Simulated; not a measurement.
Crystal: CuF2.

```xyz
3
Lattice="3.7470 0.0000 0.0000 0.0000 3.7470 0.0000 0.0000 0.0000 3.6073" Properties=species:S:1:pos:R:3 pbc="T T T"
Cu    0.0000    0.0000    0.0000
F     0.0000    1.8735    0.0000
F     1.8735    0.0000    0.0000
```

The cell comes from a database or a generator and needn't be the stable form of this composition.

```yaml
Program: an electronic-structure code
Task: relaxation of cell and atoms
Functional: PBEsol
Potentials_or_basis: built-in PAW
Cutoff: "420 eV (not typed: the program's choice for these potentials)"
k_mesh: 7 × 7 × 7
Occupations: fermi-dirac, width 0.05 eV
Spin: no spin polarisation
```

At the start: volume 16.88 Å³/atom.

Problem. How do energy, volume and symmetry change on relaxing?

Solution. It ends after 20 steps and the volume is 16.01 Å³/atom (-5.1 %); space group P4/mmm (No. 123, to 0.05 Å).

Step by step:
| step | energy change (eV) | largest force (eV/Å) | volume (Å³) |
| --- | --- | --- | --- |
| 1 | 0.0000 | 0.0000 | 50.65 |
| 2 | -0.0155 | 0.0000 | 50.06 |
| 3 | -0.0253 | 0.0000 | 49.28 |
| 4 | -0.0248 | 0.0000 | 49.41 |
| 5 | -0.0215 | 0.0000 | 49.41 |
| 6 | -0.0222 | 0.0000 | 49.24 |
| 7 | -0.0226 | 0.0000 | 49.14 |
| 8 | -0.0215 | 0.0000 | 49.14 |
| 9 | -0.0224 | 0.0000 | 48.92 |
| 10 | -0.0228 | 0.0000 | 48.82 |
| 11 | -0.0216 | 0.0000 | 48.82 |
| 12 | -0.0225 | 0.0000 | 48.60 |
| 13 | -0.0216 | 0.0000 | 48.60 |
| 14 | -0.0220 | 0.0000 | 48.50 |
| 15 | -0.0223 | 0.0000 | 48.41 |
| 16 | -0.0218 | 0.0000 | 48.41 |
| 17 | -0.0226 | 0.0000 | 48.22 |
| 18 | -0.0218 | 0.0000 | 48.22 |
| 19 | -0.0226 | 0.0000 | 48.04 |
| 20 | -0.0218 | 0.0000 | 48.04 |

Final structure:
```cif
data_structure
_symmetry_space_group_name_H-M 'P 1'
_symmetry_Int_Tables_number 1
_cell_length_a 3.6932
_cell_length_b 3.6932
_cell_length_c 3.5223
_cell_angle_alpha 90.000
_cell_angle_beta 90.000
_cell_angle_gamma 90.000
_cell_volume 48.04
loop_
_atom_site_label
_atom_site_type_symbol
_atom_site_fract_x
_atom_site_fract_y
_atom_site_fract_z
_atom_site_occupancy
Cu1 Cu 0.00000 0.00000 0.00000 1
F1 F 0.00000 0.50000 0.00000 1
F2 F 0.50000 0.00000 0.00000 1
```

Caveat: the plane-wave basis is chosen anew once the cell has moved, so the energies of steps on either side of that aren't comparable; the pressure holds a Pulay correction of +0.6 GPa for the finite cutoff; an odd number of electrons without spin polarisation forces a metal; a magnetic or distorted state may lie lower; the run has no spin polarisation; the PAW data sets come from PBE, with cores solved anew for the run's functional, which leaves a small shift of forces and pressure.

Timing: the PBEsol cell relaxation behind this (3 atoms in its input) took 2.9 min on 2 threads of Intel Xeon at 2.5 GHz (Skylake/Cascade Lake), with a peak memory of 0.38 GiB. The command was `dft run input.yaml --threads 2 --pin off --max-ram 5632MiB --backend cpu --events-out ev --progress --plain --runs-dir out`. The host was shared, and the program was a development build.
